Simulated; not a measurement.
# NbTe2 (P-3m1): notebook

One crystal, NbTe2, is run at these levels: LDA; tasks: single point, equation of state.

All numbers are computed with an electronic-structure code; they aren't measurements. Logs are shortened: lines on timing, memory, paths and dates and some standing lists are left out, and cuts for length are marked.

## Step 1: The structure

It takes space group P-3m1 (No. 164, trigonal). The conventional cell has a = 3.720 Å, b = 3.720 Å, c = 7.148 Å, α = 90.00°, β = 90.00°, γ = 120.00°. Around Te (site symmetry 3m) lie 3 Nb at 2.81 Å. Nb (site symmetry -3m) is surrounded by 6 Te at 2.81 Å.

Measurements of this composition are mostly on another form, of space group No. 12.

## Step 2: Single point, LDA, 26.85 Å³/atom (volume scaled by 0.94)

input.yaml

```yaml
crystal:
  lattice:
    - [3.6445149301, 0.0, 0.0]
    - [-1.822257465, 3.1562425139, 0.0]
    - [0.0, 0.0, 7.0023425338]
  atoms:
    - { symbol: Te, position: [0.3333333333, 0.6666666667, 0.25436777] }
    - { symbol: Te, position: [0.6666666667, 0.3333333333, 0.74563223] }
    - { symbol: Nb, position: [0.0, 0.0, 0.0] }
hamiltonian:
  xc: lda
  pseudopotentials: { kind: paw }
kpoints:
  mp_grid: { grid: [8, 8, 4] }
scf:
  occupations: { method: fermi_dirac, width: 0.05 }
output:
  forces: true
  stress: true
  eigenvalues: true
  write_density: true
  write_potential: true
  elf: true
  volumetric_format: npy
```

Potentials or basis: built-in PAW.

Command:

```sh
$ dft run input.yaml --threads 2 --pin off --max-ram 5632MiB --backend cpu --events-out ev --progress --plain --runs-dir out
```

The program printed:

```text
Warning: RAYON_NUM_THREADS=2 ignored (pool sized by the plan → 2); use --threads N
Engine: dft, x86_64-unknown-linux-gnu
Pseudopotentials: kind: paw
Pseudopotential: Te, paw, valence charge 16, recommended cutoff 420 eV (normal), Te.paw
Pseudopotential: Nb, paw, valence charge 13, recommended cutoff 420 eV (normal), Nb.paw
Functional definition: SPW92
  exchange = slater_x
  correlation = pw_c
Crystal: 3 atoms, lattice volume = 80.548 Å³
Basis set: ecut = 420 eV, 1547 PW (Γ)
Bands: 27, of which v1, the nominal top of the filled ones, is band 23 counted from 1 (22 counted from 0)
Symmetry: 12 space group operations
Space group: P-3m1 (ITA 164), of the structure as read, at distance tolerance 4.3e-5 Å
k-points: 35 of 256
Non-local potential: Te, projectors of the file, l = 0: 2, l = 1: 2, l = 2: 2, l = 3: 2
Non-local potential: Nb, projectors of the file, l = 0: 3, l = 1: 2, l = 2: 2, l = 3: 1
PAW form: soft (Blöchl's): semilocal exchange-correlation on the pseudo side does not see the compensation charge
PAW frozen core: Te, regenerated for the run's functional, and the local potential with it (the file was generated under x = pbe(κ = 0.804, μ = 0.2195149727645171), c = pbe(β = 0.06672455060314922))
PAW frozen core: Nb, regenerated for the run's functional, and the local potential with it (the file was generated under x = pbe(κ = 0.804, μ = 0.2195149727645171), c = pbe(β = 0.06672455060314922))
PAW one-centre angular grid: Te, 590 points (default); XC on 64 Gauss nodes
PAW one-centre angular grid: Nb, 590 points (default); XC on 64 Gauss nodes
Initial density: superposition of atomic densities (neutral atoms: chi_scale 0, normalization atom), corrected by the library's trained network
Initial wavefunctions: pseudopotential atomic-orbital guess
Functional: x = slater, c = lda
SCF iter   1: F=—  HF=-18098.281592 eV  |F-HF|=—  |Δ(HF+E_count)|=         —  Δρ=5.50e-3  dr2=1.06e-2  ethr=1.77e-3  ⟨swp⟩=6.4  Hψ=4392  notcnv=0
preconditioner: auto → LDOS  [metal: Δε(μ)=0.056 eV  Ē_g=6.933 eV  σ=0.050 eV  W_gap=0.27  n_scr=22 (ndim 8)  ℏωp=17.1 eV  f_vac=0.023  D(μ)=2.20/eV (n_scr^D=22)  β→1.0]
SCF iter   2: F=—  HF=-18098.277787 eV  |F-HF|=—  |Δ(HF+E_count)|=   3.80e-3  Δρ=1.47e-3  dr2=1.66e-3  ethr=2.35e-5  ⟨swp⟩=2.0  Hψ=2115  notcnv=0
SCF iter   3: F=—  HF=-18098.277231 eV  |F-HF|=—  |Δ(HF+E_count)|=   5.57e-4  Δρ=5.18e-4  dr2=2.77e-4  ethr=3.68e-6  ⟨swp⟩=2.0  Hψ=1700  notcnv=0
SCF iter   4: F=—  HF=-18098.277158 eV  |F-HF|=—  |Δ(HF+E_count)|=   7.24e-5  Δρ=1.62e-4  dr2=3.11e-5  ethr=6.15e-7  ⟨swp⟩=2.0  Hψ=1693  notcnv=0
SCF iter   5: F=—  HF=-18098.277151 eV  |F-HF|=—  |Δ(HF+E_count)|=   7.27e-6  Δρ=4.19e-5  dr2=1.05e-6  ethr=6.92e-8  ⟨swp⟩=2.1  Hψ=1555  notcnv=0
SCF iter   6: F=—  HF=-18098.277151 eV  |F-HF|=—  |Δ(HF+E_count)|=   2.12e-7  Δρ=1.20e-5  dr2=1.24e-7  ethr=2.33e-9  ⟨swp⟩=3.0  Hψ=1739  notcnv=0
SCF iter   7: F=-18098.277151 eV  HF=-18098.277151 eV  |F-HF|=1.01e-9  |Δ(HF+E_count)|=   1.83e-8  Δρ=2.01e-6  dr2=3.05e-9  ethr=2.22e-10  ⟨swp⟩=9.8  Hψ=6340  notcnv=0
SCF 1 converged in 7 iterations: F = -18098.277151 eV  dr2 = 3.05e-9
SCF converged after 7 iterations
Free energy (F): -18098.277151 eV
Harris-Foulkes:  -18098.277151 eV  (|F-HF|=1.01e-9)
Internal energy: -18098.259096 eV  (E = F + TS)
E sigma→0 (E₀):  -18098.268123 eV
Entropy (-TS):   -0.018055 eV (-6.018 meV/atom)
Fermi energy:    11.359302 eV
--- Per-component energies (eV) ---
  E_band       = -602.618060
  E_kinetic    = 759.998766
  E_local      = -3592.195895  (includes V_loc(G=0)·N_el)
  E_nonlocal   = -484.230264
  E_hartree    = 2007.171780
  E_xc         = -422.926003
  E_vxc        = -423.427441  (∫ρ·V_xc dr)
  E_paw        = -11986.070204  (= ΣΔE_a)
  E_vpaw       = -877.105398  (= ΣTr[D̂ρ^β])
  E_aug_tail   = -0.000400  (compensation charges beyond the density's cutoff)
  E_ewald      = -4381.789893
  E_core_change = 1.783017  (= ΣΔE_core)
  E_smearing   = -0.018055  (= −TS)
  E_closure    = -0.000000  (closes the sum)
  Σ components = -18098.277151   (vs F -18098.277151, Δ=0.00e0)
--- Forces (eV/Å), atoms counted from 1 ---
  atom   1  Te     0.00000000    -0.00000000     0.42773807
  atom   2  Te    -0.00000000     0.00000000    -0.42773807
  atom   3  Nb     0.00000000    -0.00000000     0.00000000
  max |Σ_I F_I| component: 5.55e-17 eV/Å
--- Stress (GPa, compression-positive) ---
       -1.009330      -0.000000       0.000000
       -0.000000      -1.009330      -0.000000
        0.000000      -0.000000       0.740441
  P = ⅓ Tr σ = -0.4261 GPa (-4.261 kbar)
--- Band table (eV; the first three rows and the last of 35) ---
  k-point 0: bands = ["-43.8156", "-25.3431", "-25.3431", "-25.3391", "-25.3391", "-25.3020", "-25.3020", "-25.3017", "-25.3017", "-25.2849", "-25.2826", "-19.9509", "-19.9197", "-19.9197", "-1.5478", "-0.2763", "5.6577", "9.0351", "9.0351", "10.7248", "10.7825", "11.3213", "11.3213", "12.4451", "12.4451", "15.1240", "15.1240"]
  k-point 1: bands = ["-43.8156", "-25.3433", "-25.3433", "-25.3389", "-25.3389", "-25.3021", "-25.3021", "-25.3015", "-25.3015", "-25.2845", "-25.2829", "-19.9509", "-19.9197", "-19.9197", "-1.4364", "-0.4654", "6.1144", "9.0475", "9.0475", "9.3261", "11.3182", "11.3182", "11.6076", "12.3618", "12.3618", "15.2760", "15.2760"]
  k-point 2: bands = ["-43.8156", "-25.3436", "-25.3436", "-25.3388", "-25.3388", "-25.3022", "-25.3022", "-25.3014", "-25.3014", "-25.2839", "-25.2836", "-19.9510", "-19.9198", "-19.9198", "-1.2652", "-0.7096", "6.8602", "8.2367", "9.0602", "9.0602", "11.3152", "11.3152", "11.8438", "12.2839", "12.2839", "15.4285", "15.4285"]
  k-point 34: bands = ["-43.8040", "-25.3422", "-25.3340", "-25.3315", "-25.3304", "-25.3074", "-25.3068", "-25.3040", "-25.3018", "-25.2760", "-25.2756", "-20.0497", "-20.0050", "-19.8936", "0.4633", "0.6513", "6.4353", "6.8767", "7.6420", "8.0894", "8.5891", "9.0560", "11.6696", "12.4126", "12.7439", "14.4499", "15.5785"]
```

It took 4 s on 2 threads of Intel Xeon at 2.70GHz, shared host; peak memory 0.41 GiB.

Results:

* Free energy: -18098.2772 eV
* Pressure: -0.4 GPa
* Largest force: 0.428 eV/Å
* Band gap on the k mesh: none (metal or under the smearing width)

Caveat: the PAW data sets come from PBE, with cores solved anew for the run's functional, which leaves a small shift of forces and pressure.

## Step 3: Single point, LDA, 27.42 Å³/atom (volume scaled by 0.96)

Edit input.yaml of step 2 so:

```diff
@@ -2,5 +2,5 @@
   lattice:
-    - [3.6445149301, 0.0, 0.0]
-    - [-1.822257465, 3.1562425139, 0.0]
-    - [0.0, 0.0, 7.0023425338]
+    - [3.6701813738, 0.0, 0.0]
+    - [-1.8350906868, 3.1784703062, 0.0]
+    - [0.0, 0.0, 7.05165643]
   atoms:
@@ -20,5 +20 @@
   eigenvalues: true
-  write_density: true
-  write_potential: true
-  elf: true
-  volumetric_format: npy
```

Potentials or basis: built-in PAW.

Command:

```sh
$ dft run input.yaml --threads 2 --pin off --max-ram 5632MiB --backend cpu --events-out ev --progress --plain --runs-dir out
```

Run time: 3.4 s. Hardware: 2 threads of Intel Xeon at 2.70GHz, shared host; peak memory 0.4 GiB.

Results (log left out):

| Item | Value |
| --- | --- |
| Free energy | -18098.2631 eV |
| Pressure | -2.2 GPa |
| Largest force | 0.162 eV/Å |
| Band gap on the k mesh | none (metal or under the smearing width) |

Caveat: the PAW data sets come from PBE, with cores solved anew for the run's functional, which leaves a small shift of forces and pressure.

## Step 4: Single point, LDA, 27.99 Å³/atom (volume scaled by 0.98)

Edit input.yaml of step 3 so:

```diff
@@ -2,5 +2,5 @@
   lattice:
-    - [3.6701813738, 0.0, 0.0]
-    - [-1.8350906868, 3.1784703062, 0.0]
-    - [0.0, 0.0, 7.05165643]
+    - [3.6954937694, 0.0, 0.0]
+    - [-1.8477468846, 3.2003914837, 0.0]
+    - [0.0, 0.0, 7.1002900801]
   atoms:
@@ -20 +20,5 @@
   eigenvalues: true
+  write_density: true
+  write_potential: true
+  elf: true
+  volumetric_format: npy
```

Command:

```sh
$ dft run input.yaml --threads 2 --pin off --max-ram 5632MiB --backend cpu --events-out ev --progress --plain --runs-dir out
```

Run time: 4.2 s. Hardware: 2 threads of Intel Xeon at 2.70GHz, shared host; peak memory 0.41 GiB.

It converged, with:

- Free energy: -18098.2314 eV
- Pressure: -3.7 GPa
- Largest force: 0.084 eV/Å
- Band gap on the k mesh: none (metal or under the smearing width)

Caveat: the PAW data sets come from PBE, with cores solved anew for the run's functional, which leaves a small shift of forces and pressure.

## Step 5: Single point, LDA, 28.56 Å³/atom

Edit input.yaml of step 4 so:

```diff
@@ -2,5 +2,5 @@
   lattice:
-    - [3.6954937694, 0.0, 0.0]
-    - [-1.8477468846, 3.2003914837, 0.0]
-    - [0.0, 0.0, 7.1002900801]
+    - [3.7204640793, 0.0, 0.0]
+    - [-1.8602320396, 3.2220164065, 0.0]
+    - [0.0, 0.0, 7.1482664684]
   atoms:
@@ -20,5 +20 @@
   eigenvalues: true
-  write_density: true
-  write_potential: true
-  elf: true
-  volumetric_format: npy
```

Command:

```sh
$ dft run input.yaml --threads 2 --pin off --max-ram 5632MiB --backend cpu --events-out ev --progress --plain --runs-dir out
```

Run time: 3.1 s. Hardware: 2 threads of Intel Xeon at 2.70GHz, shared host; peak memory 0.41 GiB.

Results (log left out):

```
Free energy            : -18098.1839 eV
Pressure               : -5.1 GPa
Largest force          : 0.313 eV/Å
Band gap on the k mesh : none (metal or under the smearing width)
```

Caveat: the PAW data sets come from PBE, with cores solved anew for the run's functional, which leaves a small shift of forces and pressure.

## Step 6: Single point, LDA, 29.13 Å³/atom (volume scaled by 1.02)

Edit input.yaml of step 5 so:

```diff
@@ -2,5 +2,5 @@
   lattice:
-    - [3.7204640793, 0.0, 0.0]
-    - [-1.8602320396, 3.2220164065, 0.0]
-    - [0.0, 0.0, 7.1482664684]
+    - [3.7451036323, 0.0, 0.0]
+    - [-1.8725518161, 3.2433548854, 0.0]
+    - [0.0, 0.0, 7.1956073611]
   atoms:
@@ -20 +20,5 @@
   eigenvalues: true
+  write_density: true
+  write_potential: true
+  elf: true
+  volumetric_format: npy
```

Potentials or basis: built-in PAW.

Command:

```sh
$ dft run input.yaml --threads 2 --pin off --max-ram 5632MiB --backend cpu --events-out ev --progress --plain --runs-dir out
```

Wall time 3.1 s (2 threads of Intel Xeon at 2.70GHz, shared host); peak memory 0.42 GiB.

The run converged. Its results:

| Quantity | Value |
| --- | --- |
| Free energy | -18098.1225 eV |
| Pressure | -6.3 GPa |
| Largest force | 0.525 eV/Å |
| Band gap on the k mesh | none (metal or under the smearing width) |

Caveat: the PAW data sets come from PBE, with cores solved anew for the run's functional, which leaves a small shift of forces and pressure.

## Step 7: Single point, LDA, 29.71 Å³/atom (volume scaled by 1.04)

Edit input.yaml of step 6 so:

```diff
@@ -2,5 +2,5 @@
   lattice:
-    - [3.7451036323, 0.0, 0.0]
-    - [-1.8725518161, 3.2433548854, 0.0]
-    - [0.0, 0.0, 7.1956073611]
+    - [3.7694231685, 0.0, 0.0]
+    - [-1.8847115842, 3.2644162215, 0.0]
+    - [0.0, 0.0, 7.2423333935]
   atoms:
```

Command:

```sh
$ dft run input.yaml --threads 2 --pin off --max-ram 5632MiB --backend cpu --events-out ev --progress --plain --runs-dir out
```

Run time: 3.6 s. Hardware: 2 threads of Intel Xeon at 2.70GHz, shared host; peak memory 0.42 GiB.

The run converged. Its results:

* Free energy: -18098.0486 eV
* Pressure: -7.4 GPa
* Largest force: 0.721 eV/Å
* Band gap on the k mesh: none (metal or under the smearing width)

Caveat: the PAW data sets come from PBE, with cores solved anew for the run's functional, which leaves a small shift of forces and pressure.

## Step 8: Single point, LDA, 30.28 Å³/atom (volume scaled by 1.06)

Edit input.yaml of step 7 so:

```diff
@@ -2,5 +2,5 @@
   lattice:
-    - [3.7694231685, 0.0, 0.0]
-    - [-1.8847115842, 3.2644162215, 0.0]
-    - [0.0, 0.0, 7.2423333935]
+    - [3.7934328806, 0.0, 0.0]
+    - [-1.8967164403, 3.2852092421, 0.0]
+    - [0.0, 0.0, 7.2884641493]
   atoms:
@@ -20,5 +20 @@
   eigenvalues: true
-  write_density: true
-  write_potential: true
-  elf: true
-  volumetric_format: npy
```

Command:

```sh
$ dft run input.yaml --threads 2 --pin off --max-ram 5632MiB --backend cpu --events-out ev --progress --plain --runs-dir out
```

Run time: 3.2 s. Hardware: 2 threads of Intel Xeon at 2.70GHz, shared host; peak memory 0.41 GiB.

Results (log left out):

```yaml
Free_energy: -18097.9636 eV
Pressure: -8.4 GPa
Largest_force: 0.904 eV/Å
Band_gap_on_the_k_mesh: none (metal or under the smearing width)
```

Caveat: the PAW data sets come from PBE, with cores solved anew for the run's functional, which leaves a small shift of forces and pressure.

## Step 9: Equation of state, LDA

Potentials or basis: built-in PAW.

This step only gathers the single runs of the series.

Results:

* Equilibrium volume: 26.72 Å³/atom (rough: see the caveat)
* Bulk modulus at fixed shape and positions: 89 GPa (rough)

Energy against volume, from the lowest point:
```tsv
volume (Å³/atom)	energy (meV/atom)
26.849	0.00
27.421	4.69
27.992	15.26
28.563	31.07
29.134	51.55
29.706	76.18
30.277	104.51
```

Caveat: the minimum lies near or beyond the end of the volumes run; the cell was scaled at fixed shape and fractional positions, which overstates the stiffness of a crystal with free parameters, most of all of layers and chains. Spin-orbit coupling is left out, which matters for the levels of Te.
